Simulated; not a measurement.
## HfCdO3 from HfO2 and CdO: a reaction energy

Computed with an electronic-structure code through its Python package.

`reaction_hfcdo3.py`
```python
"""Reaction energy of HfCdO3 from HfO2 and CdO, at the given cells."""

from collections import Counter
import warnings

import dft
import numpy as np
from pymatgen.analysis.reaction_calculator import ComputedReaction
from pymatgen.entries.computed_entries import ComputedEntry

SETTINGS = {
    "xc": "pbesol",
    "cutoff": 500,
    "k_spacing": 0.3,
    "filling": "fermi_dirac",
    "sigma": 0.02,
}

PHASES = {
    "HfCdO3 Pm-3m": (
        [(4.09811, 0.0, 0.0), (0.0, 4.09811, 0.0), (0.0, 0.0, 4.09811)],
        [
            ("Hf", (0.5, 0.5, 0.5)),
            ("Cd", (0.0, 0.0, 0.0)),
            ("O", (0.5, 0.5, 0.0)),
            ("O", (0.5, 0.0, 0.5)),
            ("O", (0.0, 0.5, 0.5)),
        ],
    ),
    "HfO2 Fm-3m": (
        [(0.0, 2.5575, 2.5575), (2.5575, 0.0, 2.5575), (2.5575, 2.5575, 0.0)],
        [
            ("Hf", (0.0, 0.0, 0.0)),
            ("O", (0.25, 0.25, 0.25)),
            ("O", (0.75, 0.75, 0.75)),
        ],
    ),
    "CdO Fm-3m": (
        [(0.0, 2.3495, 2.3495), (2.3495, 0.0, 2.3495), (2.3495, 2.3495, 0.0)],
        [
            ("Cd", (0.0, 0.0, 0.0)),
            ("O", (0.5, 0.5, 0.5)),
        ],
    ),
}


def build(vectors, sites):
    crystal = dft.Crystal(lattice=dft.Lattice.of(vectors))
    for symbol, position in sites:
        crystal = crystal.atom(symbol, position)
    return crystal


def compute(name, crystal):
    calc = crystal.calculation()
    calc = calc.functional(SETTINGS["xc"])
    calc = calc.basis(SETTINGS["cutoff"])
    calc = calc.kpoints(spacing=SETTINGS["k_spacing"])
    calc = calc.occupations(SETTINGS["filling"], width=SETTINGS["sigma"])
    calc = calc.stress()
    return calc.run(threads=1)


def counts(outcome):
    return Counter(site.symbol for site in outcome.lattice.sites)


def volume_per_atom(outcome):
    return abs(np.linalg.det(outcome.lattice.cell_ang)) / len(outcome.lattice.sites)

warnings.simplefilter("ignore", dft.DeckWarning)

phases = {name: build(*cell) for name, cell in PHASES.items()}

done = {name: compute(name, crystal) for name, crystal in phases.items()}

entry = {name: ComputedEntry(dict(counts(o)), o.report["energy_sigma0_ev"]) for name, o in done.items()}
reaction = ComputedReaction([entry["HfO2 Fm-3m"], entry["CdO Fm-3m"]], [entry["HfCdO3 Pm-3m"]])
reaction.normalize_to(entry["HfCdO3 Pm-3m"].composition.reduced_composition)
print(reaction)
print("energy per formula unit of the product:", round(reaction.calculated_reaction_energy, 4), "eV")
for name, o in done.items():
    print(f"  {name:18s} {volume_per_atom(o):7.3f} A^3/atom")
```

`python reaction_hfcdo3.py` gives:
```text
HfO2 + CdO -> HfCdO3
energy per formula unit of the product: 1.5202 eV
  HfCdO3 Pm-3m        13.765 A^3/atom
  HfO2 Fm-3m          11.152 A^3/atom
  CdO Fm-3m           12.970 A^3/atom
```

Reading the output:
- No spin polarisation was allowed.
- For the metals among these phases the mesh is modest: differences between phases can be off by up to 40 meV an atom.
- Spin-orbit coupling, which matters for elements this heavy, is left out.
- The cells come from databases of deposited and of computed structures, and not all need be stable phases.
- The reactants and the product are the structures named, not necessarily the lowest of each compound, so sign and change of volume hang on that choice. A semilocal functional's error on such energies is often 0.05 to 0.1 eV an atom, and 0.1 to 0.3 eV against gases such as O2 or F2.
- Run time: 7.8 s on 1 thread of Arm Neoverse V2, with other jobs on the host, peak memory 0.56 GiB.
